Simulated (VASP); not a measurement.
# Cu2O (Cuprite) (Pn-3m) in VASP: notebook, part 2 of 2

VASP 6.6.1. The steps go on from the part before.

## (5) Relaxation of cell and atoms, AM05

The input, INCAR:

```
ALGO     = Normal         # electronic algorithm
EDIFF    = 1E-6           # SCF threshold, eV
EDIFFG   = -0.02          # ionic threshold
ENCUT    = 600            # plane-wave cutoff, eV
GGA      = AM             # functional
IBRION   = 2              # ionic algorithm
ISIF     = 3              # what is computed and relaxed
ISMEAR   = -1             # smearing method
LASPH    = T              # aspherical terms in the spheres
LCHARG   = F              # write CHGCAR
LREAL    = F              # projectors in reciprocal space
LWAVE    = F              # write WAVECAR
NELM     = 80             # most SCF steps
NSW      = 60             # ionic steps
PREC     = Accurate       # precision mode
SIGMA    = 0.05           # smearing width, eV
```

The input, KPOINTS:

```
k-points
0
Gamma
  6 6 6
```

The input, POSCAR:

```
Cu2O
1.0
    4.2600000000      0.0000000000      0.0000000000
    0.0000000000      4.2600000000      0.0000000000
    0.0000000000      0.0000000000      4.2600000000
Cu O
4 2
Direct
    0.7500000000      0.2500000000      0.7500000000
    0.7500000000      0.7500000000      0.2500000000
    0.2500000000      0.7500000000      0.7500000000
    0.2500000000      0.2500000000      0.2500000000
    0.5000000000      0.5000000000      0.5000000000
    0.0000000000      0.0000000000      0.0000000000
```

Potentials or basis: VASP PAW PBE potentials, release 64 (Cu, O).

On the command line:

```sh
$ cat potpaw_PBE.64/Cu/POTCAR potpaw_PBE.64/O/POTCAR > POTCAR
$ mpirun -np 1 vasp_std > vasp.out
```

OUTCAR:

```text
EDIFF = 1E-6
   EDIFFG = -0.02
   ENCUT = 600
   GGA = AM
   IBRION = 2
   ISIF = 3
   ISMEAR = -1
   LASPH = T
   LREAL = F
   NELM = 80
   NSW = 60
   PREC = Accurate

 ion  position               nearest neighbor table
   1  0.750  0.250  0.750-   5 1.84   6 1.84
   2  0.750  0.750  0.250-   5 1.84   6 1.84
   3  0.250  0.750  0.750-   5 1.84   6 1.84
   4  0.250  0.250  0.250-   5 1.84   6 1.84
   5  0.500  0.500  0.500-   1 1.84   2 1.84   3 1.84   4 1.84
   6  0.000  0.000  0.000-   1 1.84   2 1.84   3 1.84   4 1.84

  LATTYP: Found a simple cubic cell.
 ALAT       =     4.2600000000

  Lattice vectors:

 A1 = (   4.2600000000,   0.0000000000,   0.0000000000)
 A2 = (   0.0000000000,   4.2600000000,   0.0000000000)
 A3 = (   0.0000000000,   0.0000000000,   4.2600000000)

Analysis of symmetry for initial positions (statically):
=====================================================================
 Subroutine PRICEL returns:
 Original cell was already a primitive cell.

 Routine SETGRP: Setting up the symmetry group for a
 simple cubic supercell.

 Subroutine GETGRP returns: Found 48 space group operations
 (whereof 24 operations were pure point group operations)
 out of a pool of 48 trial point group operations.

The static configuration has the point symmetry T_d .
 The point group associated with its full space group is O_h .

Analysis of symmetry for dynamics (positions and initial velocities):
=====================================================================
 Subroutine PRICEL returns:
 Original cell was already a primitive cell.

 Routine SETGRP: Setting up the symmetry group for a
 simple cubic supercell.

 Subroutine GETGRP returns: Found 48 space group operations
 (whereof 24 operations were pure point group operations)
 out of a pool of 48 trial point group operations.

The dynamic configuration has the point symmetry T_d .
 The point group associated with its full space group is O_h .

 Subroutine INISYM returns: Found 48 space group operations
 (whereof 24 operations are pure point group operations),
 and found     1 'primitive' translations

----------------------------------------------------------------------------------------

                                     Primitive cell

  volume of cell :      77.3088

  direct lattice vectors                    reciprocal lattice vectors
     4.260000000  0.000000000  0.000000000     0.234741784  0.000000000  0.000000000
     0.000000000  4.260000000  0.000000000     0.000000000  0.234741784  0.000000000
     0.000000000  0.000000000  4.260000000     0.000000000  0.000000000  0.234741784

  length of vectors
     4.260000000  4.260000000  4.260000000     0.234741784  0.234741784  0.234741784

  position of ions in fractional coordinates (direct lattice)
     0.750000000  0.250000000  0.750000000
     0.750000000  0.750000000  0.250000000
     0.250000000  0.750000000  0.750000000
     0.250000000  0.250000000  0.250000000
     0.500000000  0.500000000  0.500000000
     0.000000000  0.000000000  0.000000000

  ion indices of the primitive-cell ions
   primitive index   ion index
                 1           1
                 2           2
                 3           3
                 4           4
                 5           5
                 6           6

----------------------------------------------------------------------------------------

 KPOINTS: k-points

Automatic generation of k-mesh.
 Grid dimensions read from file:
 generate k-points for:    6    6    6

 Generating k-lattice:

  Cartesian coordinates                     Fractional coordinates (reciprocal lattice)
     0.039123631  0.000000000  0.000000000     0.166666667  0.000000000  0.000000000
     0.000000000  0.039123631  0.000000000     0.000000000  0.166666667  0.000000000
     0.000000000  0.000000000  0.039123631     0.000000000  0.000000000  0.166666667

  Length of vectors
     0.039123631  0.039123631  0.039123631

  Shift w.r.t. Gamma in fractional coordinates (k-lattice)
     0.000000000  0.000000000  0.000000000

 Subroutine IBZKPT returns following result:
 ===========================================

 Found     20 irreducible k-points:

 Following reciprocal coordinates:
            Coordinates               Weight
  0.000000  0.000000  0.000000      1.000000
  0.166667  0.000000  0.000000      6.000000
  0.333333  0.000000  0.000000      6.000000
  0.500000  0.000000  0.000000      3.000000
  0.166667  0.166667  0.000000     12.000000
  0.333333  0.166667  0.000000     24.000000
[... 12 lines left out ...]
  0.500000  0.500000  0.333333      6.000000
  0.500000  0.500000  0.500000      1.000000
   k-points           NKPTS =     20   k-points in BZ     NKDIM =     20   number of bands    NBANDS=     33
   number of dos      NEDOS =    301   number of ions     NIONS =      6
   total plane-waves  NPLWV =  46656
   dimension x,y,z NGX =    36 NGY =   36 NGZ =   36
   dimension x,y,z NGXF=    72 NGYF=   72 NGZF=   72
   ions per type =               4   2
   NGX,Y,Z   is equivalent  to a cutoff of  14.05, 14.05, 14.05 a.u.
   NGXF,Y,Z  is equivalent  to a cutoff of  28.10, 28.10, 28.10 a.u.
 SYSTEM =  unknown system
   PREC   = accura    normal or accurate (medium, high low for compatibility)
   ISTART =      0    job   : 0-new  1-cont  2-samecut
   ICHARG =      2    charge: 1-file 2-atom 10-const
   ISPIN  =      1    spin polarized calculation?
   LNONCOLLINEAR =      F non collinear calculations
   LSORBIT =      F    spin-orbit coupling
   LASPH  =      T    aspherical Exc in radial PAW
   ENCUT  =  600.0 eV  44.10 Ry    6.64 a.u.   8.51  8.51  8.51*2*pi/ulx,y,z
   NELM   =     80;   NELMIN=  2; NELMDL= -5     # of ELM steps
   EDIFF  = 0.1E-05   stopping-criterion for ELM
   LREAL  =      F    real-space projection
   EDIFFG = -.2E-01   stopping-criterion for IOM
   NSW    =     60    number of steps for IOM
   IBRION =      2    ionic relax: 0-MD 1-quasi-New 2-CG
   NFREE  =      1    steps in history (QN), initial steepest desc. (CG)
   ISIF   =      3    stress and relaxation
   ISYM   =      2    0-nonsym 1-usesym 2-fastsym
   POTIM  = 0.5000    time-step for ionic-motion
   TEBEG  =    0.0;   TEEND  =   0.0 temperature during run
   PSTRESS=    0.0 pullay stress
   NELECT =      56.0000    total number of electrons
   NUPDOWN=      -1.0000    fix difference up-down
   EMIN   =  10.00;   EMAX   =-10.00  energy-range for DOS
   EFERMI =   0.00;   METHOD = LEGACY
   ISMEAR =    -1;   SIGMA  =   0.05  broadening in eV -4-tet -1-fermi 0-gaus
   EFERMI_NEDOS =   21; number of points for ismear=-14 and -15
   IALGO  =     38    algorithm
   IMIX   =      4    mixing-type and parameters
     AMIX     =   0.40;   BMIX     =  1.00
     AMIX_MAG =   1.60;   BMIX_MAG =  1.00
  volume/ion in A,a.u.               =      12.88        86.95
  Fermi-wavevector in a.u.,A,eV,Ry     =   1.470261  2.778391 29.411289  2.161669
  Thomas-Fermi vector in A             =   2.585540
   LORBIT       =      0    0 simple, 1 ext, 2 COOP (PROOUT), +10 PAW based schemes
   GGA     = AM    functional components
   LHFCALC =     F    Hartree Fock is set to
   AEXX    =    0.0000 exact exchange contribution
   IVDW    =     0    specifies the selected vdW correction
   LEPSILON=     F    determine dielectric tensor
   LRPA    =     F    only Hartree local field effects (RPA)
 conjugate gradient relaxation of ions
 non-spin polarized calculation
  energy-cutoff  :      600.00
  volume of cell :       77.31
 maximum number of plane-waves:      2601
 NGX is ok and might be reduce to    36
   NGX = 17   NGY = 17   NGZ = 17

--------------------------------------- Ionic step        1  -------------------------------------------

 number of electron      55.9999977 magnetization

 Free energy of the ion-electron system (eV)
  ---------------------------------------------------
  ext. energy  EPLUGINS =         0.00000000
  ---------------------------------------------------
  free energy    TOTEN  =       -28.55405023 eV

  energy without entropy =      -28.55395116  energy(sigma->0) =      -28.55400069

------------------------ aborting loop because EDIFF is reached ----------------------------------------

  FORCE on cell =-STRESS in cart. coord.  units (eV):
  Direction    XX          YY          ZZ          XY          YZ          ZX
  --------------------------------------------------------------------------------------
  -------------------------------------------------------------------------------------
  Total       -0.9730417     -0.9730417     -0.9730417     -0.0000000      0.0000000      0.0000000
  in kB      -20.1656979    -20.1656979    -20.1656979     -0.0000000      0.0000000      0.0000000
  external PRESSURE =     -20.1656979 kB  Pullay stress =       0.0000000 kB
[... 65 lines left out ...]
  energy  without entropy=      -28.5604807195  energy(sigma->0) =      -28.56051111

--------------------------------------- Ionic step        3  -------------------------------------------

 number of electron      56.0000004 magnetization

 Free energy of the ion-electron system (eV)
  ---------------------------------------------------
  ext. energy  EPLUGINS =         0.00000000
  ---------------------------------------------------
  free energy    TOTEN  =       -28.56201275 eV

  energy without entropy =      -28.56194206  energy(sigma->0) =      -28.56197740

 E-fermi :   5.1786     XC(G=0): -11.2842

 val. band max:        4.8550348206   @ k =   0.0000   0.0000   0.0000
 cond. band min:       5.4074945740   @ k =   0.0000   0.0000   0.0000
 fundamental gap:      0.5524597534
 Fermi energy:         5.1785545119

 k-point     1 :       0.0000    0.0000    0.0000
  band No.  band energies     occupation
      1     -15.3302      2.00000
      2     -14.5351      2.00000
      3      -2.5938      2.00000
      4      -2.5938      2.00000
      5      -2.5938      2.00000
      6      -0.1332      2.00000
[... 742 lines left out ...]
  FREE ENERGIE OF THE ION-ELECTRON SYSTEM (eV)
  ---------------------------------------------------
  free  energy   TOTEN  =       -28.5620127499 eV

  energy  without entropy=      -28.5619420587  energy(sigma->0) =      -28.56197740

 reached required accuracy - stopping structural energy minimisation
```

Wall time 88 s (1 thread of Intel Xeon 6975P-C (Granite Rapids), shared host); peak memory 0.23 GiB.

Results:

| Quantity | Value |
| --- | --- |
| Free energy | -28.5620 eV |
| Relaxed volume | 12.67 Å³/atom |
| Relaxed cell | a = 4.237 Å, b = 4.237 Å, c = 4.237 Å, α = 90.00°, β = 90.00°, γ = 90.00° |
| Space group after relaxing (to 0.05 Å) | Pn-3m (No. 224) |
| Energy gained by relaxing | 1.3 meV/atom |
| Ionic steps | 3 |
| Pressure after relaxing | 0.0 GPa |
| Band gap on the k mesh | 0.55 eV, direct |

The path:
| step | energy change (eV) | largest force (eV/Å) | pressure (GPa) | volume (Å³) |
| --- | --- | --- | --- | --- |
| 1 | 0.0000 | 0.0000 | -2.02 | 77.31 |
| 2 | -0.0065 | 0.0000 | 0.91 | 75.51 |
| 3 | -0.0080 | 0.0000 | 0.01 | 76.05 |

Final structure:
```
Cu O
1.0
     4.23673    0.00000    0.00000
     0.00000    4.23673    0.00000
     0.00000    0.00000    4.23673
Cu O
4 2
Cartesian
  3.1775 1.0592 3.1775
  3.1775 3.1775 1.0592
  1.0592 3.1775 3.1775
  1.0592 1.0592 1.0592
  2.1184 2.1184 2.1184
  0.0000 0.0000 0.0000
```

Levels at points of the mesh, in eV from the valence-band top:
| k point | band 26 | band 27 | band 28 | band 29 | band 30 | band 31 |
| --- | --- | --- | --- | --- | --- | --- |
| (0.00, 0.00, 0.00) | 0.00 | 0.00 | 0.00 | 0.55 | 1.15 | 1.15 |
| (0.50, 0.00, 0.00) | -1.22 | -0.41 | -0.41 | 2.29 | 2.29 | 4.20 |
| (0.50, 0.50, 0.00) | -1.24 | -0.68 | -0.68 | 1.90 | 1.90 | 3.87 |
| (0.50, 0.50, 0.50) | -0.58 | -0.58 | -0.58 | 2.40 | 2.40 | 2.40 |

Caveat: the PAW data sets were made with another functional, which shifts forces and pressure a little.

## (6) Overview

```csv
level,gap on the mesh (eV),pressure (GPa),relaxed volume (Å³/atom)
revPBE,0.41,0.0,13.69
BLYP,0.49,0.0,13.98
PW91,0.49,0.0,13.29
AM05,0.55,0.0,12.67
```

Alike in all rows: task relaxation of cell and atoms; potentials or basis VASP PAW PBE potentials, release 64 (Cu, O); no spin polarisation; cell relaxed; k mesh 6 × 6 × 6; cutoff (eV) 600; smearing fermi-dirac 0.05 eV.

Caveats: the PAW data sets were made with another functional, which shifts forces and pressure a little.

Total energies depend on the potentials used, so only differences within one code and one set of settings carry meaning.
